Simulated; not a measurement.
# LuF₃

Level of theory: DFT, PBE, scalar-relativistic, no spin polarisation; plane waves to 420 eV with PAW datasets, 10×10×8 k-mesh, Gaussian smearing of 0.05 eV; PAW files: the program's generated set soft_2.

Space group P-3m1 (No. 164). a = 3.926 Å, b = 3.926 Å, c = 4.309 Å, α = 90.00°, β = 90.00°, γ = 120.00°
```tsv
atom	site	symmetry	x	y	z
F	2d	3m.	0.3333	0.6667	0.6047
F	1a	-3m.	0.0000	0.0000	0.0000
Lu	1b	-3m.	0.0000	0.0000	0.5000
```

The chain of runs began from a structure of the Materials Project database, expanded in volume; all values here are this work's own. Such entries can be computed or ordered models and not known phases.

The cell above was scaled in volume, and shape and atoms were relaxed at each volume within its symmetry. Energies are counted from the cell above.

The cell is relaxed to zero pressure at this level.

```json
{"V (Å³/atom)": "13.59", "ΔE (meV/atom)": "12.6", "P (GPa)": "5.3", "gap on the mesh (eV)": "6.83"}
{"V (Å³/atom)": "13.80", "ΔE (meV/atom)": "?", "P (GPa)": "?", "gap on the mesh (eV)": "?"}
{"V (Å³/atom)": "14.09", "ΔE (meV/atom)": "1.6", "P (GPa)": "1.8", "gap on the mesh (eV)": "6.80"}
{"V (Å³/atom)": "14.38", "ΔE (meV/atom)": "0.0", "P (GPa)": "0.0", "gap on the mesh (eV)": "6.77"}
{"V (Å³/atom)": "14.67", "ΔE (meV/atom)": "1.4", "P (GPa)": "-1.6", "gap on the mesh (eV)": "6.73"}
{"V (Å³/atom)": "14.96", "ΔE (meV/atom)": "5.5", "P (GPa)": "-3.0", "gap on the mesh (eV)": "6.68"}
{"V (Å³/atom)": "15.39", "ΔE (meV/atom)": "16.2", "P (GPa)": "-4.9", "gap on the mesh (eV)": "6.59"}
{"V (Å³/atom)": "15.82", "ΔE (meV/atom)": "31.6", "P (GPa)": "-6.6", "gap on the mesh (eV)": "6.47"}
```

(1) Fill in the withheld row.

(2) What do the points give for the equilibrium volume, the bulk modulus and its pressure derivative (third-order Birch–Murnaghan)?

Answers:

(1) ΔE (meV/atom): 6.5, P (GPa): 3.7, gap on the mesh (eV): 6.82.

(2) V0 = 14.39 Å³/atom, B0 = 83 GPa, B0′ = 3.9.

B0·V0 = 83.2 GPa × 14.39 Å³ = 7.47 eV/atom sets the scale: near the minimum ΔE ≈ ½ B0 V0 x², with x = V/V0 − 1, and a pressure of 0.8 GPa squeezes the volume by about 1 %. At the ends of the curve: x = −5.5 % predicts 11.5 meV/atom and the run gives 12.6; x = +10.0 % predicts 37.0 meV/atom and the run gives 31.6. The curve is steeper than the parabola on the compressed side and flatter on the expanded side: the bulk modulus rises with pressure.

Kohn–Sham gaps of semilocal functionals lie under measured ones, often by a third or more. Scalar-relativistic only: spin–orbit splittings of the heavy atoms' levels are missing.

Wall-clock times with 4 atoms in the input, where recorded: PBE fixed-volume relaxation (7 runs), 13 to 15 s each; PBE single point, 23 s. They ran on 2 threads of Intel Xeon Platinum 8488C (Sapphire Rapids). Launch command: `dft run input.yaml --threads 2 --pin off --max-ram 3072MiB --backend cpu --events-out ev --progress --plain --runs-dir out`. This isn't a like-for-like benchmark. The hosts were shared with other jobs. The program was a development build.
